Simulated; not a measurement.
**HgTe: a faulty run and its cure**

Intended: HgTe, r2SCAN, plane waves and PAW. The input:

```yaml
crystal:
  lattice:
    - [4.6554375016, 0.0, 0.0]
    - [-2.3277187508, 4.0317271421, 0.0]
    - [0.0, 0.0, 10.42318864]
  atoms:
    - { symbol: Hg, position: [0.31614153, 0.31614153, 0.0] }
    - { symbol: Hg, position: [0.0, 0.68385847, 0.6666666667] }
    - { symbol: Hg, position: [0.68385847, 0.0, 0.3333333333] }
    - { symbol: Te, position: [0.48557095, 0.48557095, 0.5] }
    - { symbol: Te, position: [0.0, 0.51442905, 0.1666666667] }
    - { symbol: Te, position: [0.51442905, 0.0, 0.8333333333] }
basis:
  ecutwfc: 500
kpoints:
  mp_grid: { grid: [6, 6, 4] }
hamiltonian:
  xc: r2scan
scf:
  occupations: { method: gaussian, width: 0.02 }
output:
  forces: true
  stress: true
  eigenvalues: true
magnetization:
  spin_orbit: true
```

Command:

```bash
dft run input.yaml --threads 1 --pin off --max-ram 2560MiB --backend cpu --events-out ev --progress --plain --runs-dir out
```

Output, shortened:

```text
Error: inconsistent input (magnetization.spin_orbit, magnetization.noncollinear): true requires noncollinear: true — spin–orbit coupling acts on 2-spinor wavefunctions; set both flags
```

**Question.** What is wrong, and how is it cured?

**Answer.** The fault is spin-orbit coupling without non-collinear spin. The coupling acts on two-component spinors. The cure is the spin-orbit key removed, as no coupling was intended (to keep it, non-collinear spin must be switched on).

Mended input, as a difference:

```diff
-magnetization:
-  spin_orbit: true
```

The mended run converges, with a largest force of 0.032 eV/Å, a pressure of -0.15 GPa.

The mended run took 120 s on 1 thread of Intel(R) Xeon(R) Processor @ 2.50GHz (Skylake/Cascade Lake) (shared host), peak memory 0.93 GiB.

This form isn't the usual stable structure of the compound.